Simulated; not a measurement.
GaNi: what changed settings do

All trials start from this input:

```yaml
crystal:
  lattice:
    - [2.87758102, 0.0, 0.0]
    - [0.0, 2.87758102, 0.0]
    - [0.0, 0.0, 2.87758102]
  atoms:
    - { symbol: Ga, position: [0.0, 0.0, 0.0] }
    - { symbol: Ni, position: [0.5, 0.5, 0.5], spin: 2.0 }
basis:
  ecutwfc: 420
kpoints:
  mp_grid: { grid: [6, 6, 6] }
hamiltonian:
  xc: pbe
scf:
  occupations: { method: gaussian, width: 0.1 }
  lower_state_search: "off"
output:
  forces: true
  stress: true
  eigenvalues: true
  populations: true
magnetization:
  spin_polarized: true
```

Command:

```bash
dft run input.yaml --threads 1 --pin off --max-ram 1331MiB --backend cpu --events-out ev --progress --plain --runs-dir out
```

The run converges in 16 SCF iterations on 20 irreducible k-points: pressure 7.46 GPa, no gap, cell moment 0.00 μB. It warns that the starting moments were lost.

These settings were drawn at random to show what each does; none of the numbers is a converged property of the crystal. Each trial's input is given as a difference from the reference's; energies are extrapolated to zero smearing where there is one, and pressure is positive in compression. Charged cells sit in a uniform background, and their pressures hang on that convention.

Trial 1:

```diff
 crystal:
   atoms:
-    - { symbol: Ga, position: [0.0, 0.0, 0.0] }
-    - { symbol: Ni, position: [0.5, 0.5, 0.5], spin: 2.0 }
+    - { symbol: D, position: [0.0, 0.0, 0.0] }
+    - { symbol: Ni, position: [0.5, 0.5, 0.5] }
+total_charge: -0.1
 basis:
+  ecutrho_ratio: 5
 scf:
-  lower_state_search: "off"
+  max_iter: 79
 output:
-  populations: true
-magnetization:
-  spin_polarized: true
```

What does the program give?

The program refuses the input:

```text
Error: YAML parse error: error: line 7 column 17: `D` is not an element symbol (H … Og, case-exact)
```

Next try, with these keys changed back:

```diff
 crystal:
   atoms:
-    - { symbol: D, position: [0.0, 0.0, 0.0] }
+    - { symbol: Ga, position: [0.0, 0.0, 0.0] }
```

The run converges in 7 SCF iterations on 20 irreducible k-points: pressure 4.57 GPa (with the neutralising background of the charged cell), no gap.

Trial 2 (origin moved):

```diff
 crystal:
   atoms:
-    - { symbol: Ga, position: [0.0, 0.0, 0.0] }
-    - { symbol: Ni, position: [0.5, 0.5, 0.5], spin: 2.0 }
+    - { symbol: Ga, position: [0.634, 0.45, 0.225] }
+    - { symbol: Ni, position: [1.134, 0.95, 0.725] }
 kpoints:
-  mp_grid: { grid: [6, 6, 6] }
+  mp_grid: { kspacing: 1.3 }
 hamiltonian:
+  dispersion: d3bjatm
 scf:
-  occupations: { method: gaussian, width: 0.1 }
-  lower_state_search: "off"
+  occupations: { method: tetrahedron_uncorrected }
 output:
-  populations: true
+  optics: { e_range: [0, 10], sigma: 0.2 }
-magnetization:
-  spin_polarized: true
```

How does this run end?

The run converges in 10 SCF iterations on 4 irreducible k-points: pressure 10.07 GPa, no gap. It warns that the printed bands weren't solved further after the SCF; that optics were asked on partly filled bands.

Trial 3:

```diff
 crystal:
   atoms:
-    - { symbol: Ni, position: [0.5, 0.5, 0.5], spin: 2.0 }
+    - { symbol: Ni, position: [0.5, 0.5, 0.5] }
 basis:
-  ecutwfc: 420
+  ecutwfc: 380
 kpoints:
-  mp_grid: { grid: [6, 6, 6] }
+  mp_grid: { grid: [2, 2, 2] }
 scf:
-  lower_state_search: "off"
+  mixing: { beta: 0.85 }
+  initial_density: { chi_scale: 0, normalization: atom }
+  max_iter: 79
 output:
-  populations: true
+accuracy: low
-magnetization:
-  spin_polarized: true
```

What does the program give?

The run converges in 9 SCF iterations on 4 irreducible k-points: energy 189 meV per atom below the reference, pressure 3.89 GPa, no gap. It warns that the cutoff lies under the recommended one, 420 eV for these potentials.

Trial 4:

```diff
 crystal:
   atoms:
-    - { symbol: Ni, position: [0.5, 0.5, 0.5], spin: 2.0 }
+    - { symbol: Ni, position: [0.5, 0.5, 0.5] }
 scf:
-  occupations: { method: gaussian, width: 0.1 }
-  lower_state_search: "off"
+  occupations: { method: fermi_dirac, width: 0.11 }
 output:
-  populations: true
-magnetization:
-  spin_polarized: true
```

What does the program give?

The run converges in 6 SCF iterations on 20 irreducible k-points: energy 1.81 meV per atom below the reference, pressure 7.59 GPa, no gap.

Trial 5:

```diff
 crystal:
   atoms:
-    - { symbol: Ni, position: [0.5, 0.5, 0.5], spin: 2.0 }
+    - { symbol: Ni, position: [0.5, 0.5, 0.5] }
 kpoints:
-  mp_grid: { grid: [6, 6, 6] }
+  mp_grid: { grid: [1, 1, 1] }
 scf:
-  lower_state_search: "off"
 output:
-  populations: true
+  dos: {}
-magnetization:
-  spin_polarized: true
```

How does this run end?

The run converges in 9 SCF iterations on 1 irreducible k-point: energy 2.00 eV per atom above the reference, pressure 23.76 GPa, no gap.

Trial 6:

```diff
 crystal:
   atoms:
-    - { symbol: Ni, position: [0.5, 0.5, 0.5], spin: 2.0 }
+    - { symbol: Ni, position: [0.5, 0.5, 0.5] }
 basis:
-  ecutwfc: 420
+  ecutwfc: 640
 hamiltonian:
+  dispersion: d3bjatm
 scf:
-  lower_state_search: "off"
 output:
-  populations: true
+accuracy: low
-magnetization:
-  spin_polarized: true
```

What does the program give?

The run converges in 6 SCF iterations on 20 irreducible k-points: pressure 2.41 GPa, no gap.

Wall-clock times with 2 atoms in the input, where recorded: PBE single point (5 runs), 1.4 to 6.2 s each; PBE+D3(BJ)+ATM single point (2 runs), 3.3 to 4.6 s each. They ran on one thread (processor not recorded). Each time covers all that its run computed. The program was a development build.
